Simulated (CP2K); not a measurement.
SiC (Moissanite 3C):

```
CELL_PARAMETERS angstrom
3.08157 0.00000 0.00000
1.54079 2.66872 0.00000
1.54079 0.88957 2.51609
ATOMIC_POSITIONS crystal
Si 0.00000 0.00000 0.00000
C 0.75000 0.75000 0.75000
```

Base run:

```yaml
Program: CP2K 2026.2
Functional: PBE
Dispersion: D3(BJ)
Potentials_or_basis: POTENTIAL_UZH Si GTH-PBE-q4, C GTH-PBE-q4; TZVP-MOLOPT-PBE-GTH basis
Density_cutoff: 6123 eV
k_mesh: 10 × 10 × 10
Occupations: fermi-dirac, width 0.05 eV
Spin: no spin polarisation
```

Its results: band gap on the k mesh 1.55 eV, indirect (least direct gap 4.73 eV); pressure -2.0 GPa.

Problem. The run is repeated on the same cell with these changes: dispersion from D3(BJ) to none. What comes out?

Solution. Band gap on the k mesh 1.55 eV, indirect (least direct gap 4.73 eV); pressure 2.7 GPa.

Dispersion adds attraction, which lowers the pressure at fixed volume and, as a term added to the energy, leaves the levels alone.

Caveats: the basis of atomic orbitals isn't converged, which shifts pressures, moduli and gaps.

A k mesh can miss the band edges.

Wall times with 2 atoms in the input: PBE+D3(BJ) single point, 53 s; PBE single point, 54 s. They ran on one thread of Arm Neoverse V1. Launch command: `OMP_NUM_THREADS=1 cp2k.psmp -i sic_scf.inp -o sic_scf.out`. The times give a sense of scale, and aren't a controlled comparison. The hosts were shared with other jobs, which can slow a run.
